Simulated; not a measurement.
# SrTl under pressure: fit and missing row

SrTl, Pm-3m, a = 4.067 Å. The structure is a COD entry; whether it is the stable form wasn't checked. The program: r2SCAN, PAW, 500 eV, Γ-centred 10×10×10 mesh on 2 atoms, Gaussian smearing 0.10 eV; no spin polarisation. Cell and atoms are relaxed at each pressure, and no other structure is tried, so the rows at high pressure may lie past a change of phase.

```tsv
V (Å³/atom)	P (GPa)
?	40.07
24.404	20.01
27.288	10.00
29.700	5.00
31.741	2.01
33.644	0.01
36.371	-1.94
```

Task: Take V0 = 33.644 Å³/atom, count pressures from its P0 = 0.01 GPa, fit the third-order Birch–Murnaghan form to the other rows, and predict the missing volume.

Result: With the Eulerian strain f = ½[(V0/V)^(2/3) − 1] and y = (P − P0)/[3f(1 + 2f)^(5/2)], the form is the line y = B0 + 1.5 B0 (B0′ − 4) f. Rows (f, y): 0.11935, 32.7; 0.07490, 31.4; 0.04334, 31.2; 0.01979, 30.6; -0.02532, 29.2. Means f = 0.04641, y = 31.020; Σ(Δf)² = 0.01200, ΣΔfΔy = 0.2745; the slope is their ratio. y = 29.96 + 22.89 f GPa, so B0 = 30.0 GPa and B0′ = 4 + 2 × (22.89)/(3 × 29.96) = 4.51. P = 40.07 GPa is met at f = 0.18092 (y = 34.10), so V = V0 (1 + 2f)^(−3/2) = 21.170 Å³/atom. The run gave 21.189 Å³/atom, so the fit is 0.019 Å³/atom too low, within the rms miss on the fitted rows (0.021 Å³/atom). The form still works here, 91 % of the fitted range beyond its end.

The mesh isn't the same in all rows (10×10×10, 12×12×12). Spin–orbit coupling is left out, which can shift energies with elements as heavy as these.

Cost: 7 of the runs behind this (inputs of 2 atoms) took 29 to 48 s of wall time each (median 37 s), on one thread of AMD EPYC 7R43 (Zen 3) or Arm Neoverse V1. For example: r2SCAN cell relaxation, 37 s. Launch command: `dft run input.yaml --threads 1 --pin off --max-ram 2560MiB --backend cpu --events-out ev --progress --plain --runs-dir out`. The hosts were shared with other jobs. The program was a development build.
